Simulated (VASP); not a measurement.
Crystal: ScF3.

```xyz
4
Lattice="4.0125 0.0000 0.0000 0.0000 4.0125 0.0000 0.0000 0.0000 4.0125" Properties=species:S:1:pos:R:3 pbc="T T T"
Sc    0.0000    0.0000    0.0000
F     2.0062    0.0000    0.0000
F     0.0000    2.0062    0.0000
F     0.0000    0.0000    2.0062
```

- Program: VASP 6.6.1
- Task: relaxation of cell and atoms
- Functional: RPBE
- Potentials or basis: VASP PAW PBE potentials, release 64 (Sc_sv, F)
- Cutoff: 600 eV
- k mesh: 8 × 8 × 8
- Occupations: gaussian, width 0.03 eV
- Spin: no spin polarisation

At the start: pressure 7.1 GPa; volume 16.15 Å³/atom.

Task: Where does the relaxation end?

Result: Over 3 steps the energy falls by 25.4 meV/atom and the volume is 17.38 Å³/atom (+7.6 %); space group Pm-3m (No. 221, to 0.05 Å).

The path:
```tsv
step	energy change (eV)	largest force (eV/Å)	pressure (GPa)	volume (Å³)
1	0.0000	0.0000	7.05	64.60
2	-0.0886	0.0000	-2.09	71.47
3	-0.1016	0.0000	0.01	69.52
```

Final structure:
```
Sc F
1.0
     4.11192    0.00000    0.00000
     0.00000    4.11192    0.00000
     0.00000    0.00000    4.11192
Sc F
1 3
Direct
  0.00000 0.00000 0.00000
  0.50000 0.00000 0.00000
  0.00000 0.50000 0.00000
  0.00000 0.00000 0.50000
```

Caveat: the PAW data sets were made with another functional, which shifts forces and pressure a little.

Cost: the RPBE cell relaxation behind this (4 atoms in its input) took 66 s (wall time) on one MPI rank of AMD EPYC 7R13 (Zen 3). Launch command: `mpirun -np 1 vasp_std > vasp.out`. The host was shared, so the time is rough.
